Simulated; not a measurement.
Stiffness of C from strained cells

```yaml
crystal:
  lattice:
    - [0.00000, 1.78037, 1.78037]
    - [1.78037, 0.00000, 1.78037]
    - [1.78037, 1.78037, 0.00000]
  atoms:
    - { symbol: C, position: [0.00000, 0.00000, 0.00000] }
    - { symbol: C, position: [0.25000, 0.25000, 0.25000] }
```

Atoms are numbered in the order listed.

The conventional cell has a = 3.561 Å, b = 3.561 Å, c = 3.561 Å, α = 90.00°, β = 90.00°, γ = 90.00°. Around C (atom 1) lie 4 C at 1.54 Å.

The cell is the one relaxed in the Materials Project (mp-66), not relaxed further here; entries there can be hypothetical.

All numbers below come from DFT, r2SCAN, all-electron LAPW, scalar-relativistic.

Numerical set-up: a Γ-centred 14×14×14 k mesh, Fermi–Dirac smearing of 0.03 eV, basis error target 0.5 meV/atom, no spin polarisation.

The unstrained cell is at -0.37 GPa. Large strains and very small stresses are left out. Each strain is applied once, with fractional coordinates held (clamped ions), and σ below is the change of stress, positive in tension. One finite strain gives stress–strain coefficients at this pressure with an error of the order of the strain times third-order constants, a few per cent for each per cent of strain.

(1) With equal xy, yz and zx engineering shear strains of +1.5 %, the run gives σxy = 8.69 GPa and γxy = 2εxy = 0.0150. Which stiffness follows?

(2) Estimate the stiffness probed by this change, and the stress that it gives: z strained by -1.5 % at fixed volume.

(3) Scaling the volume by 0.9700 and 1.0300 gives 14.12 GPa and -12.96 GPa. Combine this with the best C11 − C12 to estimate C11 and C12.

Results:

(1) C44 (clamped ions) = σxy/γxy = 579 GPa.

(2) σzz − σxx = -21.97 GPa and εzz − εxx = -0.0226, so C11 − C12 = (σzz − σxx)/(εzz − εxx) = 973 GPa.

(3) B = −ΔP/Δln V = 451.2 GPa = (C11 + 2 C12)/3; with C11 − C12 = 972.9 GPa, C11 = B + (2/3)(C11 − C12) = 1100 GPa and C12 = B − (C11 − C12)/3 = 127 GPa.

Run times: 5 timed runs behind this (inputs of 2 atoms) took 6.1 to 21 s of wall time each (median 8.7 s), on one thread (processor not recorded). The program was a development build.
